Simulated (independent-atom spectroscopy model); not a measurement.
Simulated microprobe data: single-scattering Monte Carlo (8000 tracks, Dirac elastic cross sections, Joy-Luo stopping), k-ratios against notional pure-element standards, absorption on the way out, no fluorescence or Coster-Kronig feeding. H to Be give no line.

Task: At 20 keV and take-off angle 52.5° a compound of density 11.901 g/cm³ gives the k-ratios Ho Lα 0.369, Ge Lα 0.134, Au Mα 0.325. It holds only these elements. What is its simplest formula?

Result: The composition follows by iterating the matrix correction: HoGeAu, with mass fractions Ho 37.9 %, Ge 16.7 %, Au 45.4 %. The matrix corrections, mass fraction over k-ratio, are Ho 1.03, Ge 1.25, Au 1.40; the escaping fractions of the generated X-rays are Ho 0.93, Ge 0.47, Au 0.53.

Run: 0.64 s of CPU time on 1 thread of Intel(R) Xeon(R) Processor @ 2.60GHz (shared host), peak memory 0.87 GiB. The time includes the standards where they had not yet been cached.
